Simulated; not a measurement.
# CaF2 (Fluorite) (Fm-3m): a series of runs

The runs below take CaF2 (Fluorite) through single point, with PBEsol.

Everything below comes from runs of the program. Logs are shortened: lines on timing, memory, paths and dates and some standing lists are left out, and cuts for length are marked.

## (1) Starting point

It takes space group Fm-3m (No. 225, cubic). Conventional cell: a = 5.462 Å, b = 5.462 Å, c = 5.462 Å, α = 90.00°, β = 90.00°, γ = 90.00°. Around Ca (site symmetry m-3m) lie 8 F at 2.37 Å. F (site symmetry -43m) is surrounded by 4 Ca at 2.37 Å.

## (2) Single point, PBEsol, 12.76 Å³/atom (volume scaled by 0.94)

Input file input.yaml:

```yaml
crystal:
  lattice:
    - [0.0, 2.6752496629, 2.6752496629]
    - [2.6752496629, 0.0, 2.6752496629]
    - [2.6752496629, 2.6752496629, 0.0]
  atoms:
    - { symbol: Ca, position: [0.0, 0.0, 0.0] }
    - { symbol: F, position: [0.75, 0.75, 0.75] }
    - { symbol: F, position: [0.25, 0.25, 0.25] }
kpoints:
  mp_grid: { grid: [8, 8, 8] }
scf:
  occupations: { method: fermi_dirac, width: 0.05 }
hamiltonian:
  xc: pbesol
  pseudopotentials: { kind: all_electron, lapw: { basis_error: 0.001 } }
output:
  forces: true
  stress: true
  eigenvalues: true
```

Potentials or basis: all-electron LAPW, scalar-relativistic.

Run with:

```console
> dft run input.yaml --threads 2 --pin off --max-ram 8192MiB --backend cpu --events-out ev --progress --plain --runs-dir out
```

Log:

```text
Warning: RAYON_NUM_THREADS=2 ignored (pool sized by the plan → 2); use --threads N
LAPW: plane waves up to 8.427 Å⁻¹, error target 1.0e-3 eV per atom; small_component_spin mean_spin; F in spheres of 1.133 Å, 7 of its electrons in bands, Dirac shells []; Ca in spheres of 1.184 Å, 18 of its electrons in bands, Dirac shells [] (how accurate: hamiltonian.pseudopotentials.lapw.basis_error, Limitations)
Engine: dft, aarch64-unknown-linux-gnu
Pseudopotentials: kind: all_electron
Pseudopotential: Ca, LAPW, valence charge 18, lapw/all_electron/scalar/gaussian/Ca, Koelling and Harmon's equation, gaussian nucleus
Pseudopotential: F, LAPW, valence charge 7, lapw/all_electron/scalar/gaussian/F, Koelling and Harmon's equation, gaussian nucleus
Functional definition: PBEsol
  exchange = pbesol_x
  correlation = pbesol_c
Crystal: 3 atoms, lattice volume = 38.293 Å³
Basis set: ecut = 270.55343427104253 eV, 387 PW (Γ), exchange–correlation at level 2
Bands: 20, of which v1, the nominal top of the filled ones, is band 16 counted from 1 (15 counted from 0)
Symmetry: 48 space group operations
Space group: Fm-3m (ITA 225), of the structure as read, at distance tolerance 3.4e-5 Å
k-points: 29 of 512
Non-local potential: Ca, projectors of the file, none
Non-local potential: F, projectors of the file, none
Initial density: superposition of atomic densities (chi_scale 0.1, normalization cell, long waves kept (reshape's long-wave potential 0.00 eV rms))
Initial wavefunctions: plane waves of lowest kinetic energy (no species holds an atomic orbital)
Functional: x = pbesol(κ = 0.804, μ = 0.12345679012345678), c = pbesol(β = 0.046)
iter 1 solved again at ethr=3.24e-3 eV; its pass at ethr=1.00e-1 eV (dr2=1.04e0 eV) is discarded
SCF iter   1: F=—  HF=-23920.460411 eV  |F-HF|=—  |Δ(HF+E_count)|=         —  Δρ=4.83e-2  dr2=1.04e0  ethr=3.24e-3  ⟨swp⟩=2.0  Hψ=3775  notcnv=0
preconditioner: auto → none  [insulator: Δε(μ)=9.048 eV  Ē_g=19.838 eV  σ=0.050 eV  W_gap=1.00  n_scr=14 (ndim 8)  ℏωp=28.1 eV  f_vac=0.000  D(μ)=0.00/eV (n_scr^D=0)  ε∞_Penn≈3.0]
iter 2 solved again at ethr=1.69e-4 eV; its pass at ethr=3.24e-3 eV (dr2=5.41e-2 eV) is discarded
SCF iter   2: F=—  HF=-23919.551668 eV  |F-HF|=—  |Δ(HF+E_count)|=   9.09e-1  Δρ=9.49e-3  dr2=5.42e-2  ethr=1.69e-4  ⟨swp⟩=2.0  Hψ=3297  notcnv=0
SCF iter   3: F=—  HF=-23919.338275 eV  |F-HF|=—  |Δ(HF+E_count)|=   2.13e-1  Δρ=1.04e-2  dr2=5.32e-2  ethr=1.69e-4  ⟨swp⟩=3.0  Hψ=2081  notcnv=0
SCF iter   4: F=—  HF=-23919.349313 eV  |F-HF|=—  |Δ(HF+E_count)|=   1.10e-2  Δρ=1.12e-3  dr2=7.51e-4  ethr=1.66e-4  ⟨swp⟩=2.0  Hψ=1831  notcnv=0
SCF iter   5: F=—  HF=-23919.350003 eV  |F-HF|=—  |Δ(HF+E_count)|=   6.90e-4  Δρ=2.64e-4  dr2=4.35e-5  ethr=2.35e-6  ⟨swp⟩=2.9  Hψ=1856  notcnv=0
SCF iter   6: F=—  HF=-23919.350098 eV  |F-HF|=—  |Δ(HF+E_count)|=   9.52e-5  Δρ=8.25e-5  dr2=3.87e-6  ethr=1.36e-7  ⟨swp⟩=3.0  Hψ=1905  notcnv=0
SCF iter   7: F=—  HF=-23919.350095 eV  |F-HF|=—  |Δ(HF+E_count)|=   3.42e-6  Δρ=2.28e-5  dr2=2.87e-7  ethr=1.21e-8  ⟨swp⟩=2.0  Hψ=1769  notcnv=0
SCF iter   8: F=-23919.350095 eV  HF=-23919.350095 eV  |F-HF|=4.45e-9  |Δ(HF+E_count)|=   2.53e-7  Δρ=2.16e-6  dr2=2.47e-9  ethr=8.96e-10  ⟨swp⟩=2.0  Hψ=1769  notcnv=0
SCF 1 converged in 8 iterations: F = -23919.350095 eV  dr2 = 2.47e-9
SCF converged after 8 iterations
Free energy (F): -23919.350095 eV
Harris-Foulkes:  -23919.350095 eV  (|F-HF|=4.45e-9)
Internal energy: -23919.350095 eV  (E = F + TS)
E sigma→0 (E₀):  -23919.350095 eV
Fermi energy:    7.960577 eV
--- Per-component energies (eV) ---
  E_band       = -2870.557328
  E_kinetic    = 24056.148333
  E_xc         = -1514.074193
  E_electrostatic = -46461.424235  (all electrons and nuclei)
  E_smearing   = -0.000000  (= −TS)
  E_closure    = 0.000000  (closes the sum)
  E_atoms      = -23901.477175  (free atoms, spherical and without spin; not in F)
  Σ components = -23919.350095   (vs F -23919.350095, Δ=0.00e0)
  Basis errors (estimates in eV, not in F): energy 4.3e-4 per atom: plane waves 4.1e-4 (2.3e-4 summed), levels above the bands 1.4e-65, relativity 4.0e-8, radial functions 2.1e-5, core shells 1.3e-8; eigenvalues (radial functions only) 4.4e-6; not estimated: angular momenta, meshes, grids; target (lapw.basis_error) 1.0e-3; muffin-tin radii F 1.133 Å, Ca 1.184 Å
--- Forces (eV/Å), atoms counted from 1 ---
  atom   1  Ca     0.00000000     0.00000000    -0.00000000
  atom   2  F      0.00000000    -0.00000000     0.00000000
  atom   3  F      0.00000000     0.00000000    -0.00000000
  max |Σ_I F_I| component: 1.16e-17 eV/Å
--- Stress (GPa, compression-positive) ---
        3.677049       0.000000      -0.000000
        0.000000       3.677049      -0.000000
       -0.000000      -0.000000       3.677049
  P = ⅓ Tr σ = 3.6770 GPa (36.770 kbar)
--- Band table (eV; the first three rows and the last of 29) ---
  k-point 0: bands = ["-397.7638", "-318.4598", "-318.4598", "-318.4598", "-31.3686", "-15.8114", "-14.9266", "-12.3895", "-12.3895", "-12.3895", "1.8164", "1.8164", "1.8164", "3.8921", "3.8921", "3.8921", "11.6288", "13.5182", "13.5182", "15.8818"]
  k-point 1: bands = ["-397.7638", "-318.4598", "-318.4598", "-318.4598", "-31.3615", "-15.8590", "-14.9740", "-12.3979", "-12.3979", "-12.3116", "1.8956", "1.8956", "1.9667", "3.6939", "3.8131", "3.8131", "12.0445", "13.5590", "13.5590", "15.7138"]
  k-point 2: bands = ["-397.7638", "-318.4598", "-318.4598", "-318.4598", "-31.3441", "-15.9412", "-15.1257", "-12.4180", "-12.4180", "-12.1133", "2.1015", "2.1015", "2.3217", "3.2803", "3.6147", "3.6147", "12.9646", "13.6538", "13.6538", "15.4450"]
  k-point 28: bands = ["-397.7638", "-318.4598", "-318.4598", "-318.4598", "-31.3032", "-15.8103", "-15.8103", "-12.5354", "-12.0045", "-12.0045", "1.7058", "1.8562", "3.0395", "3.0395", "3.8465", "4.0593", "12.7033", "14.1902", "14.4362", "14.4362"]
```

Wall time 3 s (2 threads of Arm Neoverse V2, shared host); peak memory 0.29 GiB.

Results:

* Free energy: -23919.3501 eV
* Pressure: 3.7 GPa
* Band gap on the k mesh: 7.47 eV, indirect (least direct gap 7.74 eV)

## (3) Single point, PBEsol, 13.04 Å³/atom (volume scaled by 0.96)

input.yaml, as its differences from that of step 2:

```diff
@@ -2,5 +2,5 @@
   lattice:
-    - [0.0, 2.6752496629, 2.6752496629]
-    - [2.6752496629, 0.0, 2.6752496629]
-    - [2.6752496629, 2.6752496629, 0.0]
+    - [0.0, 2.69409007, 2.69409007]
+    - [2.69409007, 0.0, 2.69409007]
+    - [2.69409007, 2.69409007, 0.0]
   atoms:
```

Potentials or basis: all-electron LAPW, scalar-relativistic.

Run with:

```console
> dft run input.yaml --threads 2 --pin off --max-ram 8192MiB --backend cpu --events-out ev --progress --plain --runs-dir out
```

Wall time 3 s (2 threads of Arm Neoverse V2, shared host); peak memory 0.29 GiB.

The run converged. Its results:

```
Free energy            : -23919.3635 eV
Pressure               : 1.6 GPa
Band gap on the k mesh : 7.34 eV, indirect (least direct gap 7.61 eV)
```

## (4) Single point, PBEsol, 13.31 Å³/atom (volume scaled by 0.98)

input.yaml, as its differences from that of step 3:

```diff
@@ -2,5 +2,5 @@
   lattice:
-    - [0.0, 2.69409007, 2.69409007]
-    - [2.69409007, 0.0, 2.69409007]
-    - [2.69409007, 2.69409007, 0.0]
+    - [0.0, 2.7126705887, 2.7126705887]
+    - [2.7126705887, 0.0, 2.7126705887]
+    - [2.7126705887, 2.7126705887, 0.0]
   atoms:
```

Run with:

```console
> dft run input.yaml --threads 2 --pin off --max-ram 8192MiB --backend cpu --events-out ev --progress --plain --runs-dir out
```

Run time: 3 s. Hardware: 2 threads of Arm Neoverse V2, shared host; peak memory 0.28 GiB.

The run converged. Its results:

* Free energy: -23919.3669 eV
* Pressure: -0.2 GPa
* Band gap on the k mesh: 7.22 eV, indirect (least direct gap 7.48 eV)

## (5) Single point, PBEsol, 13.58 Å³/atom

input.yaml, as its differences from that of step 4:

```diff
@@ -2,5 +2,5 @@
   lattice:
-    - [0.0, 2.7126705887, 2.7126705887]
-    - [2.7126705887, 0.0, 2.7126705887]
-    - [2.7126705887, 2.7126705887, 0.0]
+    - [0.0, 2.731, 2.731]
+    - [2.731, 0.0, 2.731]
+    - [2.731, 2.731, 0.0]
   atoms:
```

Run with:

```console
> dft run input.yaml --threads 2 --pin off --max-ram 8192MiB --backend cpu --events-out ev --progress --plain --runs-dir out
```

Wall time 3 s (2 threads of Arm Neoverse V2, shared host); peak memory 0.29 GiB.

It converged, with:

* Free energy: -23919.3614 eV
* Pressure: -1.9 GPa
* Band gap on the k mesh: 7.11 eV, indirect (least direct gap 7.36 eV)

## (6) Single point, PBEsol, 13.85 Å³/atom (volume scaled by 1.02)

input.yaml, as its differences from that of step 5:

```diff
@@ -2,5 +2,5 @@
   lattice:
-    - [0.0, 2.731, 2.731]
-    - [2.731, 0.0, 2.731]
-    - [2.731, 2.731, 0.0]
+    - [0.0, 2.7490866198, 2.7490866198]
+    - [2.7490866198, 0.0, 2.7490866198]
+    - [2.7490866198, 2.7490866198, 0.0]
   atoms:
```

Potentials or basis: all-electron LAPW, scalar-relativistic.

Run with:

```console
> dft run input.yaml --threads 2 --pin off --max-ram 8192MiB --backend cpu --events-out ev --progress --plain --runs-dir out
```

It took 3.2 s on 2 threads of Arm Neoverse V2, shared host; peak memory 0.29 GiB.

Results (log left out):

- Free energy: -23919.3480 eV
- Pressure: -3.4 GPa
- Band gap on the k mesh: 6.99 eV, indirect (least direct gap 7.25 eV)

## (7) Single point, PBEsol, 14.12 Å³/atom (volume scaled by 1.04)

input.yaml, as its differences from that of step 6:

```diff
@@ -2,5 +2,5 @@
   lattice:
-    - [0.0, 2.7490866198, 2.7490866198]
-    - [2.7490866198, 0.0, 2.7490866198]
-    - [2.7490866198, 2.7490866198, 0.0]
+    - [0.0, 2.7669383318, 2.7669383318]
+    - [2.7669383318, 0.0, 2.7669383318]
+    - [2.7669383318, 2.7669383318, 0.0]
   atoms:
```

Run with:

```console
> dft run input.yaml --threads 2 --pin off --max-ram 8192MiB --backend cpu --events-out ev --progress --plain --runs-dir out
```

Run time: 3.2 s. Hardware: 2 threads of Arm Neoverse V2, shared host; peak memory 0.29 GiB.

It converged, with:

```
Free energy            : -23919.3276 eV
Pressure               : -4.7 GPa
Band gap on the k mesh : 6.88 eV, indirect (least direct gap 7.14 eV)
```

## (8) Single point, PBEsol, 14.39 Å³/atom (volume scaled by 1.06)

input.yaml, as its differences from that of step 7:

```diff
@@ -2,5 +2,5 @@
   lattice:
-    - [0.0, 2.7669383318, 2.7669383318]
-    - [2.7669383318, 0.0, 2.7669383318]
-    - [2.7669383318, 2.7669383318, 0.0]
+    - [0.0, 2.784562618, 2.784562618]
+    - [2.784562618, 0.0, 2.784562618]
+    - [2.784562618, 2.784562618, 0.0]
   atoms:
```

Run with:

```console
> dft run input.yaml --threads 2 --pin off --max-ram 8192MiB --backend cpu --events-out ev --progress --plain --runs-dir out
```

Wall time 3.2 s (2 threads of Arm Neoverse V2, shared host); peak memory 0.29 GiB.

It converged, with:

- Free energy: -23919.3008 eV
- Pressure: -5.8 GPa
- Band gap on the k mesh: 6.78 eV, indirect (least direct gap 7.03 eV)

## (9) The reference run

An earlier run on the cell as given: functional PBEsol; potentials or basis all-electron LAPW, scalar-relativistic; cutoff 260 eV (chosen from the basis error); basis error allowed 0.001 eV/atom; k mesh 8 × 8 × 8; occupations fermi-dirac, width 0.05 eV; no spin polarisation.

* Pressure: -1.9 GPa
* Band gap on the k mesh: 7.11 eV, indirect (least direct gap 7.36 eV)
* Loewdin charges: Ca +1.73; F -0.76 e
